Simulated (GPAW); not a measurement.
# TaS2 (P-3m1) in GPAW: notebook, part 2 of 2

GPAW 26.7.0. Earlier steps stand in the parts before.

## 3. Band structure, PBEint, spin-orbit coupling, no magnetisation

Contents of run.py:

```python
import numpy as np
from ase.dft.bandgap import bandgap
from ase.io import read, write
from ase.units import GPa
from gpaw import GPAW, PW, setup_paths
from gpaw.spinorbit import soc_eigenstates

setup_paths.insert(0, '.')

atoms = read('TaS2.xyz')

calc = GPAW(mode=PW(600),
            xc='GGA_X_PBEINT+GGA_C_PBEINT',
            kpts={'size': (7, 7, 4), 'gamma': True},
            occupations={'name': 'fermi-dirac', 'width': 0.05},
            nbands=25,
            convergence={'density': 1e-05, 'energy': 1e-05},
            maxiter=150,
            txt='gpaw.txt')
atoms.calc = calc
energy = atoms.get_potential_energy()
forces = atoms.get_forces()
stress = atoms.get_stress()
calc.write('gs.gpw')
write('result.traj', atoms)
print(f'Energy: {energy:.6f} eV')
print('Forces (eV/A):')
print(forces.round(4))
print('Stress (GPa):', (stress / GPa).round(3))
print('Fermi level:', round(calc.get_fermi_level(), 4), 'eV')
print(f'Gap: {bandgap(calc)[0]:.4f} eV, direct: {bandgap(calc, direct=True)[0]:.4f} eV')

path = atoms.cell.bandpath('GMKGALHA,LM,KH', npoints=100, eps=1e-4)
bs_calc = calc.fixed_density(kpts=path, symmetry='off', nbands=39,
                             convergence={'bands': 'CBM+6.0', 'eigenstates': 1e-6}, txt='bands.txt')
bs = bs_calc.band_structure()
bs.write('bs.json')
print(f'Gap on the path: {bandgap(bs_calc)[0]:.4f} eV')

soc = soc_eigenstates(bs_calc, theta=90, phi=45)
np.savetxt('soc_bands.dat', soc.eigenvalues(), fmt='%.4f')
mesh = soc_eigenstates('gs.gpw', theta=90, phi=45)
np.savetxt('soc_mesh.dat', mesh.eigenvalues(), fmt='%.4f')
print('Fermi level with spin-orbit coupling:', round(mesh.fermi_level, 4), 'eV')
```

Contents of TaS2.xyz:

```xyz
3
Lattice="3.3500000000 0.0000000000 0.0000000000 -1.6750000000 2.9011851027 0.0000000000 0.0000000000 0.0000000000 5.8600000000" Properties=species:S:1:pos:R:3 pbc="T T T"
Ta     0.0000000000      0.0000000000      0.0000000000
S      1.6750000002      0.9670617008      4.3950000000
S     -0.0000000002      1.9341234019      1.4650000000
```

Potentials or basis: PAW data sets generated in the run's folder for this functional, pw.

Started as:

```sh
$ gpaw-setup -f GGA_X_PBEINT+GGA_C_PBEINT S Ta
$ OMP_NUM_THREADS=1 python run.py
```

Hardware: 1 thread of Arm Neoverse V1, shared host.

The run converged. Its results:

* Free energy: -21.9497 eV
* Pressure: 6.0 GPa
* Largest force: 1.078 eV/Å
* Band gap along the path: none (metal or under the smearing width)

Forces on the atoms (eV/Å):
```
Ta   0.000  0.000  0.000
S    0.000  0.000 -1.078
S    0.000  0.000  1.078
```

Stress tensor (GPa, compression positive):
```
4.35 0.00 0.00
0.00 4.35 0.00
0.00 0.00 9.40
```

Levels at the corners of the path, in eV from the Fermi level:
```
point  band 21  band 22  band 23  band 24  band 25  band 26  band 27  band 28
    Γ    -0.83    -0.83    -0.68    -0.68    -0.12    -0.12     0.01     0.01
    M    -3.44    -3.44    -2.20    -2.20    -0.83    -0.83     2.36     2.36
    K    -3.75    -3.75    -3.10    -3.10     1.11     1.11     1.98     1.98
    Γ    -0.83    -0.83    -0.68    -0.68    -0.12    -0.12     0.01     0.01
    A    -0.98    -0.98    -0.82    -0.82    -0.06    -0.06    -0.02    -0.02
    L    -2.30    -2.30    -1.86    -1.86    -1.27    -1.27     2.36     2.36
    H    -3.53    -3.53    -3.52    -3.52     1.16     1.16     1.31     1.31
    A    -0.98    -0.98    -0.82    -0.82    -0.06    -0.06    -0.02    -0.02
    L    -2.30    -2.30    -1.86    -1.86    -1.27    -1.27     2.36     2.36
    M    -3.44    -3.44    -2.20    -2.20    -0.83    -0.83     2.36     2.36
    K    -3.75    -3.75    -3.10    -3.10     1.11     1.11     1.98     1.98
    H    -3.53    -3.53    -3.52    -3.52     1.16     1.16     1.31     1.31
```

Caveat: spin-orbit coupling was added after a scalar SCF, so levels and gaps hold it while energy, forces, pressure and moments don't; this program's spin-orbit splittings come out too wide for heavy elements.

## 4. Equation of state, PBE

Contents of run.py:

```python
from ase.eos import EquationOfState
from ase.io import Trajectory, read
from ase.units import GPa
from gpaw import GPAW, PW

atoms = read('TaS2.cif')

traj = Trajectory('eos.traj', 'w')
volumes, energies = [], []
for x in [0.94, 0.96, 0.98, 1.0, 1.02, 1.04, 1.06]:
    a = atoms.copy()
    a.set_cell(atoms.cell * x**(1 / 3), scale_atoms=True)
    calc = GPAW(mode=PW(600),
                xc='PBE',
                kpts={'size': (7, 7, 4), 'gamma': True},
                occupations={'name': 'fermi-dirac', 'width': 0.05},
                setups={'Ta': '5'},
                nbands=-13,
                convergence={'density': 1e-05, 'energy': 1e-05},
                maxiter=150,
                txt=f'eos-{x:.2f}.txt')
    a.calc = calc
    energies.append(a.get_potential_energy(force_consistent=True))
    volumes.append(a.get_volume())
    p = -a.get_stress()[:3].mean() / GPa
    calc.write(f'eos-{x:.2f}.gpw')
    traj.write(a)
    print(f'{x:.2f} {volumes[-1]:10.4f} A^3 {energies[-1]:14.6f} eV {p:9.3f} GPa', flush=True)

v0, e0, B = EquationOfState(volumes, energies, eos='birchmurnaghan').fit()
print(f'V0 = {v0:.4f} A^3, E0 = {e0:.6f} eV, B0 = {B / GPa:.2f} GPa')
```

Contents of TaS2.cif:

```cif
data_TaS2
_cell_length_a 3.35000000
_cell_length_b 3.35000000
_cell_length_c 5.86000000
_cell_angle_alpha 90.00000000
_cell_angle_beta 90.00000000
_cell_angle_gamma 120.00000000
_space_group_name_H-M_alt 'P1'
_space_group_name_Hall 'P 1'
_space_group_IT_number 1
loop_
_space_group_symop_operation_xyz
'x,y,z'
loop_
_atom_site_label
_atom_site_type_symbol
_atom_site_symmetry_multiplicity
_atom_site_Wyckoff_symbol
_atom_site_fract_x
_atom_site_fract_y
_atom_site_fract_z
_atom_site_occupancy
Ta1 Ta 1 a 0.0000000000 0.0000000000 0.0000000000 1
S1 S 1 a 0.6666666667 0.3333333333 0.7500000000 1
S2 S 1 a 0.3333333333 0.6666666667 0.2500000000 1
```

Potentials or basis: GPAW PAW data sets (gpaw-data 1.2.1), other valence, pw.

Started as:

```sh
$ OMP_NUM_THREADS=1 python run.py
```

Hardware: 1 thread of Arm Neoverse V1, shared host.

The run converged. Its results:

| Quantity | Value |
| --- | --- |
| Equilibrium volume | 20.57 Å³/atom (rough: see the caveat) |
| Bulk modulus at fixed shape and positions | 124 GPa (rough) |

Energy against volume, from the lowest point:
```tsv
volume (Å³/atom)	energy (meV/atom)
17.845	175.85
18.225	124.45
18.605	83.08
18.984	50.76
19.364	26.64
19.744	9.95
20.123	0.00
```

Caveat: the minimum lies near or beyond the end of the volumes run; the cell was scaled at fixed shape and fractional positions, which overstates the stiffness of a crystal with free parameters, most of all of layers and chains; this functional lacks dispersion, which binds the layers, so the pressure and a relaxed spacing across them are unreliable. Spin-orbit coupling is left out, which matters for the levels of Ta.

## 5. Equation of state, vdW-DF-cx

Edit run.py of step 4 so:

```diff
@@ -13,7 +13,6 @@
     calc = GPAW(mode=PW(600),
-                xc='PBE',
+                xc={'name': 'vdW-DF-cx', 'backend': 'libvdwxc'},
                 kpts={'size': (7, 7, 4), 'gamma': True},
                 occupations={'name': 'fermi-dirac', 'width': 0.05},
-                setups={'Ta': '5'},
-                nbands=-13,
+                nbands=25,
                 convergence={'density': 1e-05, 'energy': 1e-05},
@@ -24,6 +23,5 @@
     volumes.append(a.get_volume())
-    p = -a.get_stress()[:3].mean() / GPa
     calc.write(f'eos-{x:.2f}.gpw')
     traj.write(a)
-    print(f'{x:.2f} {volumes[-1]:10.4f} A^3 {energies[-1]:14.6f} eV {p:9.3f} GPa', flush=True)
+    print(f'{x:.2f} {volumes[-1]:10.4f} A^3 {energies[-1]:14.6f} eV', flush=True)
```

TaS2.cif is that of step 4.

Potentials or basis: GPAW PAW data sets (gpaw-data 1.2.1), pw.

Started as:

```sh
$ OMP_NUM_THREADS=1 python run.py
```

The program printed:

```text
__  _  _
 | _ |_)|_||  |
 |__||  | ||/\| - 26.7.0

Input parameters:
  mode=PW(ecut=600.0),
  convergence={'density': 1e-05, 'energy': 1e-05},
  kpts=MonkhorstPack(size=(7, 7, 4), gamma=True),
  maxiter=150,
  nbands=25,
  occupations=Occupations(name='fermi-dirac', width=0.05),
  xc=XC(name='vdW-DF-cx', backend='libvdwxc')

Diagonalizing LCAO Hamiltonian
Converting LCAO to pw mode

            S

         S

       Ta

Atoms  # Å, Bohr magnetons
|   | symbol |         x |        y |        z |    initial magnetic moments |
|---|--------|-----------|----------|----------|-----------------------------|
| 0 |     Ta |  0.000000 | 0.000000 | 0.000000 | ( 0.0000,  0.0000,  0.0000) |
| 1 |      S |  1.640807 | 0.947320 | 4.305281 | ( 0.0000,  0.0000,  0.0000) |
| 2 |      S | -0.000000 | 1.894640 | 1.435094 | ( 0.0000,  0.0000,  0.0000) |

Unit cell  # Å
| periodic |         x |        y |        z |  lengths |     angles |
|----------|-----------|----------|----------|----------|------------|
[... 159 lines left out ...]
|iter:   1| |   90.030507 | +0.29 |       |
|iter:   2| |   90.092959 | -1.76 | -1.15 |
|iter:   3| |   90.387535 | -1.50 | -1.19 |
|iter:   4| |   90.379114 | -2.36 | -1.63 |
|iter:   5| |   90.429921 | -2.99 | -1.68 |
|iter:   6| |   90.427812 | -3.76 | -2.11 |
|iter:   7| |   90.427804 | -5.53 | -3.16 |
|iter:   8| |   90.427802c| -6.66 | -3.65 |
|iter:   9| |   90.427802c| -8.17c| -4.56 |
|iter:  10| |   90.427802c| -8.53c| -5.25c|

Converged in 10 steps
Energy contributions relative to reference atoms: (reference = -445887.681196)

Energy contributions:
  Kinetic:          47.631119
  Coulomb:         -44.950480
  Zero:             -0.195433
  External:          0.000000
  Xc:               87.952805
  Entropy:          -0.020417
  Spinorbit:         0.000000
  ----------------------------
  Free energy:      90.417594
  Extrapolated:     90.427802

dipole moment: (-5.877486, -10.180105, -20.562430)  # |e|*Ang

Fermi level: 8.766
Eigenvalues  # (at kpt = [0.000, 0.000, 0.000])
| band index |      eig [eV] | occ [0-2] |
|------------|---------------|-----------|
|          0 |       -59.731 |     2.000 |
|        ... |               |           |
|          6 |         1.414 |     2.000 |
|          7 |         4.290 |     2.000 |
|          8 |         4.290 |     2.000 |
|          9 |         7.432 |     2.000 |
|         10 |         8.054 |     2.000 |
|         11 |         8.054 |     2.000 |
[... 8 lines left out ...]
|         20 |        17.743 |     0.000 |
|         21 |        20.531 |     0.000 |
|        ... |               |           |
|         24 |        23.030 |     0.000 |

No gap
No difference between direct/indirect transitions
# Writing to eos-0.94.gpw (mode='')
```

What came out:

| Property | Result |
| --- | --- |
| Equilibrium volume | 19.94 Å³/atom |
| Bulk modulus at fixed shape and positions | 129 GPa |
| Pressure derivative of the bulk modulus | 4.2 |

Energy against volume, from the lowest point:
```
volume (Å³/atom)  energy (meV/atom)
          17.845             106.79
          18.225              68.82
          18.605              40.01
          18.984              19.46
          19.364               6.41
          19.744               0.15
          20.123               0.00
```

Caveat: the cell was scaled at fixed shape and fractional positions, which overstates the stiffness of a crystal with free parameters, most of all of layers and chains; the PAW data sets were made with another functional, which shifts forces and pressure a little. Spin-orbit coupling is left out, which matters for the levels of Ta.
